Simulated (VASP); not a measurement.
Write the native input for VASP 6.6.1 that does the following.

```yaml
Task: relaxation of cell and atoms
Functional: rev-vdW-DF2
Potentials_or_basis: VASP PAW PBE potentials, release 64 (Ta_pv, Se)
Cutoff: 600 eV
k_mesh: 12 × 12 × 6
Occupations: methfessel-paxton, width 0.1 eV
Spin: no spin polarisation
Further_INCAR_settings: ALGO = Normal; EDIFF = 1e-06; IBRION = 2; EDIFFG = -0.01; NSW = 90; ISIF = 3
```

The structure of TaSe2 lies in POSCAR:

```
TaSe2
1.0
    3.5098476785      0.0000000000      0.0000000000
   -1.7549238393      3.0396172530      0.0000000000
    0.0000000000      0.0000000000      6.5995988500
Ta Se
1 2
Direct
    0.0000000000      0.0000000000      0.0000000000
    0.6666666700      0.3333333300      0.7533927300
    0.3333333300      0.6666666700      0.2466072700
```

The cell is a database's computed one.

The input as run:

INCAR

```
PREC = Accurate
ENCUT = 600
EDIFF = 1E-6
ISMEAR = 1
SIGMA = 0.1
LREAL = F
LASPH = T
NELM = 80
ALGO = Normal
ISIF = 3
LWAVE = F
LCHARG = F
GGA = MK
LUSE_VDW = T
AGGAC = 0.0
PARAM1 = 0.1234
PARAM2 = 0.711357
ZAB_VDW = -1.8867
IBRION = 2
NSW = 90
EDIFFG = -0.01
```

KPOINTS

```
Automatic mesh
0
Gamma
  12 12 6
```

Potentials or basis: VASP PAW PBE potentials, release 64 (Ta_pv, Se).

Launch:

```console
$ cat potpaw_PBE.64/Ta_pv/POTCAR potpaw_PBE.64/Se/POTCAR > POTCAR
$ mpirun -np 1 vasp_std > vasp.out
```

It gave:

The relaxed volume is 21.79 Å³/atom, the relaxed cell is a = 3.470 Å, b = 3.470 Å, c = 6.268 Å, α = 90.00°, β = 90.00°, γ = 120.00° and the space group after relaxing (to 0.05 Å) is P-3m1 (No. 164). The energy gained by relaxing is 13.9 meV/atom, the ionic steps are 19 and the pressure after relaxing is 0.0 GPa. The largest force after relaxing is 0.007 eV/Å. The band gap on the k mesh is none (metal or under the smearing width).

Caveat: the PAW data sets were made with another functional, which shifts forces and pressure a little.

Wall time 27 min on 1 thread of Intel(R) Xeon(R) Platinum 8488C (Sapphire Rapids), with other jobs on the host, peak memory 0.55 GiB.
